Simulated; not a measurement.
A crystal relaxed with r2SCAN has space group Pnma (No. 62) and a = 7.616 Å, b = 4.814 Å, c = 9.012 Å.

```
atom  site       x       y       z
  Ca    4c  0.3462  0.7500  0.0749
  Ca    4c  0.0192  0.2500  0.1776
  Xx    4c  0.7532  0.2500  0.6043
```

r2SCAN gives a direct gap of 0.53 eV at Γ. With HSE06 the gap is 0.71 eV and direct, at Γ. Meshes: r2SCAN 4×6×4, HSE06 2×4×2. r2SCAN's ε∞ is 13.3, 12.1 and 12.5 along x, y and z.

Q: Which element is Xx?
A. Si
B. Sn
C. Pb
D. C

A: A. Xx is Si: Ca₂Si (Pnma) from a database structure. Ca has 4 Si at 2.98–3.06 Å; Ca has 5 Si at 3.10–3.56 Å; Si has 9 Ca at 2.98–3.56 Å.

No spin polarisation and no zero-point or thermal motion.

The meshes of the hybrids are coarse, so their gaps aren't converged to the digits shown.

For a response run the program warns that the ground state's bands aren't all converged, so ε∞ carries an extra error.

Time and hardware: 7 timed runs behind this (inputs of 12 atoms) took 7.5 s to 2.7 min of wall time each (median 14 s), on one NVIDIA H100 GPU, with 2 threads of AMD EPYC 7R13 (Zen 3). The hosts were shared, and the program was a development build.
